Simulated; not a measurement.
**Calculated ⁹³Nb NMR of the central transition for BaNb₂V₂O₁₁**

Cell: a computed structure from the Materials Project (it need not be an observed phase).

Space group R-3m:H (No. 166); a = 5.6570, c = 28.9125 Å, γ = 120.00°.

| site | Wyckoff | site symmetry | x | y | z |
| --- | --- | --- | --- | --- | --- |
| Ba | 3a | -3m | 0.0000 | 0.0000 | 0.0000 |
| Nb | 6c | 3m | 0.0000 | 0.0000 | 0.8689 |
| V | 6c | 3m | 0.0000 | 0.0000 | 0.6000 |
| O6 | 9d | .2/m | 0.3333 | 0.1667 | 0.1667 |
| O9 | 18h | .m | 0.1723 | 0.3447 | 0.5824 |
| O15 | 6c | 3m | 0.0000 | 0.0000 | 0.6581 |

One atom of each set is listed; the run and its k-mesh use a cell of 16 atoms with edges of 10.18, 10.18, 10.18 Å.

All values are calculated (DFT, PBE, plane waves and PAW, scalar-relativistic, 420 eV cutoff, Γ-centred 5×5×5 k-points, Fermi–Dirac smearing 0.02 eV), not measured.

⁹³Nb has I = 9/2 and Q = -320.0 mb (Pyykkö 2018); at 9.4 T its Larmor frequency is ν₀ = 98.2 MHz (from the bare nuclear moment; shielding lowers the observed one by a per cent or two). Only the quadrupole interaction is simulated: positions count from each site's isotropic chemical shift, and J coupling is left out, as are shift anisotropy and dipolar coupling, which fast spinning averages.

(1) Simulate the second-order pattern (fast magic-angle spinning, Gaussian broadening 0.03 kHz) of site Nb (6 O at 1.93–2.08 Å).

Answers

(1) The calculation gives C_Q = 5.18 MHz and η = 0.00, so ν_Q = 0.216 MHz and the centre of gravity lies at -3.85 ppm (-0.379 kHz).

offset (kHz), height and a bar:
```
  -0.9871          0 
  -0.9639          0 
  -0.9407          3 #
  -0.9175          4 #
  -0.8944          5 #
  -0.8712          5 #
  -0.8480          5 #
  -0.8248          5 #
  -0.8016          5 #
  -0.7784          5 ##
  -0.7552          5 ##
  -0.7321          5 ##
  -0.7089          5 ##
  -0.6857          6 ##
  -0.6625          6 ##
  -0.6393          6 ##
  -0.6161         15 ####
  -0.5929         65 ####################
  -0.5698         72 ######################
  -0.5466         51 ###############
  -0.5234         43 #############
  -0.5002         38 ###########
  -0.4770         36 ###########
  -0.4538         34 ##########
  -0.4306         34 ##########
  -0.4075         33 ##########
  -0.3843         33 ##########
  -0.3611         33 ##########
  -0.3379         34 ##########
  -0.3147         35 ##########
  -0.2915         36 ###########
  -0.2683         38 ###########
  -0.2452         41 ############
  -0.2220         45 #############
  -0.1988         52 ################
  -0.1756         66 ####################
  -0.1524        100 ##############################
  -0.1292         67 ####################
  -0.1060          6 ##
  -0.0829          0
```

An axis of threefold or higher order runs through Nb, so V_zz lies along it and η is zero.

At this cell the principal stresses reach 5 GPa in size with PBE, which can matter for small gradients. The largest force is 1.1 eV/Å, so the atoms aren't at the calculated equilibrium and relaxing them would move these values. Without spin–orbit coupling (the program notes it for Nb) the gradients can shift by some per cent, and by up to a factor of two, as the program warns.

The run took 23 s of wall time (23 s of CPU time) and 0.93 GiB at its peak, on 1 thread of AMD EPYC 9R45 (Zen 5) (x86_64; 90 cores open to the job, memory cap 2.5 GiB, no GPU), a shared host with a load of 0.5 a core.
